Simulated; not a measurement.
**Property card for In2Ni3S2**

These are results of DFT PBEsol, scalar-relativistic, plane waves, PAW, not measurements.

Cutoff 420 eV; k points 12×12×12 on the computed 7-atom cell (Γ-centred); Gaussian smearing, width 0.10 eV; no spin polarisation.

The structure is relaxed at this level of theory with its symmetry kept. Whether it is the stable form of this composition wasn't checked.

```
In Ni S
1.0
     2.66006    1.53579    4.46419
    -2.66006    1.53579    4.46419
     0.00000   -3.07158    4.46419
In Ni S
2 3 2
Direct
  0.50000 0.50000 0.50000
  0.00000 0.00000 0.00000
  0.50000 0.00000 0.00000
  0.00000 0.50000 0.00000
  0.00000 0.00000 0.50000
  0.72149 0.72149 0.72149
  0.27851 0.27851 0.27851
```

```json
{
 "Space group": "R-3m (No. 166)",
 "Volume per atom": "105.5 bohr³",
 "Formation energy from the elements' standard states (uncorrected)": "-0.475 eV/atom",
 "Kohn–Sham band gap": "none (metal)",
 "Density of states at the Fermi level": "3.53 states/eV per cell",
 "Löwdin character within 0.5 eV of the Fermi level": "Ni 3d 55 %, S 3p 19 %, In 5s 11 %, In 5p 11 %",
 "Bulk modulus": "91 GPa",
 "Its pressure derivative": "5.7",
 "Bader charges (e)": "In (1 in the cell) 0.63, In (1 in the cell) 0.68, Ni (3 in the cell) 0.00, S (2 in the cell) -0.66"
}
```

A ferromagnetic start lost its moments in a first run, so spin was left out; other magnetic orders weren't tried.

Cost: 6 runs of about 34 core-minutes in all, on Arm Neoverse V2 (shared hosts).